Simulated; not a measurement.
## Sb: the effect of functional

The system is Sb.

```
CELL_PARAMETERS angstrom
-1.90804 1.90804 1.90804
1.90804 -1.90804 1.90804
1.90804 1.90804 -1.90804
ATOMIC_POSITIONS crystal
Sb 0.00000 0.00000 0.00000
```

This isn't the form of Sb at room conditions, which is rhombohedral.

The cell isn't the ideal one: volume scaled by 1.06.

Alike in all runs:

| Quantity | Value |
| --- | --- |
| Program | unnamed code |
| Task | single point |
| Potentials or basis | all-electron LAPW, scalar-relativistic |
| Cutoff | 163 eV (chosen from the basis error) |
| Basis error allowed | 0.001 eV/atom |
| k mesh | 10 × 10 × 10 |
| Occupations | fermi-dirac, width 0.05 eV |
| Spin | no spin polarisation |

| functional | pressure (GPa) |
| --- | --- |
| LDA | ? |
| PBEsol | -3.5 |
| r2SCAN | -1.2 |

Q: What does the run with functional LDA give?

A: Pressure -4.5 GPa.

Wall time of the runs: LDA single point, 1.2 s; PBEsol single point, 1.2 s; r2SCAN single point, 1.6 s. They ran on one thread of AMD EPYC 9R45 (Zen 5). The times give a sense of scale, and aren't a controlled comparison. The hosts were shared with other jobs. The program was a development build.
